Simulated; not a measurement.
## ⁹³Nb fingerprints of the forms of NbI₅

Method: Kohn–Sham DFT, PBE, plane waves and PAW, scalar-relativistic, 420 eV cutoff. Q(⁹³Nb) = -320.0 mb, I = 9/2. The cells come from the COD and the Materials Project (computed, not necessarily observed phases), with the atoms as given or relaxed (PBE, cell held). Spin–orbit coupling is left out.

**Question.** Rank the structures by their largest ⁹³Nb |C_Q|, smallest first.
A. P2_1/c, 24 atoms in the cell run; Nb site: 5 I at 2.62–2.82 Å
B. P-1, 12 atoms in the cell run; Nb site: 6 I at 2.65–2.94 Å

**Answer.** B (38.3 MHz), A (60.4 MHz).

In NbI5 (P-1), NbI5 (P2_1/c) small gradients can still move by 0.1 × 10²¹ V/m² or more with the k-mesh.

Time and hardware: of two timed runs behind this, the shorter took 4.7 min of wall time and the longer 16 min, on one thread of Arm Neoverse N1 or Intel Xeon Platinum 8259CL (Skylake/Cascade Lake). Shared hosts; development build.
